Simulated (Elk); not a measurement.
## HfN: equation of state with revPBE

The system is HfN.

```xyz
2
Lattice="0.0000 2.2560 2.2560 2.2560 0.0000 2.2560 2.2560 2.2560 0.0000" Properties=species:S:1:pos:R:3 pbc="T T T"
Hf    0.0000    0.0000    0.0000
N     2.2560    2.2560    2.2560
```

```json
{
 "Program": "Elk 11.2.3 (patched build)",
 "Task": "equation of state",
 "Functional": "revPBE",
 "Potentials or basis": "APW+lo converged",
 "rgkmax": "10",
 "k mesh": "7 × 7 × 7",
 "Occupations": "fermi-dirac, width 0.05 eV",
 "Spin": "no spin polarisation"
}
```

* Equilibrium volume: 11.92 Å³/atom
* Bulk modulus: 252 GPa
* Pressure derivative of the bulk modulus: 4.3

Energy against volume, from the lowest point:
```csv
volume (Å³/atom),energy (meV/atom)
10.793,99.77
11.023,60.94
11.252,32.55
11.482,13.49
11.712,2.93
11.941,0.00
12.171,3.95
```

It took 3.8 min on 4 threads of Arm Neoverse N1, on a shared host.

The run has no spin-orbit coupling, so splittings on Hf are missing. Zero-point motion and thermal expansion aren't in these numbers.
